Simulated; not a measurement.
The system is MnPt3.

```
Pt Mn
1.0
     3.90000    0.00000    0.00000
     0.00000    3.90000    0.00000
     0.00000    0.00000    3.90000
Pt Mn
3 1
Direct
  0.50000 0.50000 0.00000
  0.50000 0.00000 0.50000
  0.00000 0.50000 0.50000
  0.00000 0.00000 0.00000
```

```yaml
Program: an electronic-structure code
Task: single point
Functional: PBEsol
Potentials_or_basis: built-in PAW
Cutoff: "420 eV (not typed: the program's choice for these potentials)"
k_mesh: 7 × 7 × 7
Occupations: fermi-dirac, width 0.05 eV
Spin: collinear spin, ferromagnetic start
Starting_moments: "[0.0, 0.0, 0.0, 4.0] μB"
```

On this cell: pressure -4.9 GPa; largest force zero by symmetry; net moment 4.21 μB per cell; site moments Pt +0.15; Mn +3.74 μB; band gap on the k mesh none (metal or under the smearing width).

The same run follows on a disturbed copy (atoms moved at random, drawn with an rms of 0.05 Å):

```
CELL_PARAMETERS angstrom
3.90000 0.00000 0.00000
0.00000 3.90000 0.00000
0.00000 0.00000 3.90000
ATOMIC_POSITIONS crystal
Pt 0.50508 0.49345 0.00350
Pt 0.50341 0.98534 0.50385
Pt 0.99407 0.50138 0.50788
Mn 0.99933 0.99459 0.01208
```

Q: What does the disturbed cell give?

A: The energy (extrapolated to zero smearing) moves by +8.8 meV/atom; pressure -4.5 GPa; largest force 0.796 eV/Å; net moment 4.20 μB per cell; site moments Pt +0.15; Mn +3.73 μB; band gap on the k mesh none (metal or under the smearing width).

Forces in eV/Å, atoms in the order of the input:
```
Pt  -0.378 -0.218  0.142
Pt  -0.319  0.694  0.086
Pt   0.585 -0.535 -0.073
Mn   0.112  0.059 -0.155
```

Stress tensor (GPa, compression positive):
```
-4.38 -0.27 -0.11
-0.27 -4.51 -0.04
-0.11 -0.04 -4.58
```

Caveats: the PAW data sets come from PBE, with cores solved anew for the run's functional, which leaves a small shift of forces and pressure.

Time and hardware: of two timed runs behind this (PBEsol single point; inputs of 4 atoms), the shorter took 5.5 s of wall time and the longer 67 s, on one thread of Intel Xeon at 2.3 GHz. Launch command: `dft run input.yaml --threads 1 --pin off --max-ram 3584MiB --backend cpu --events-out ev --progress --plain --runs-dir out`. The hosts were shared with other jobs. The program was a development build.
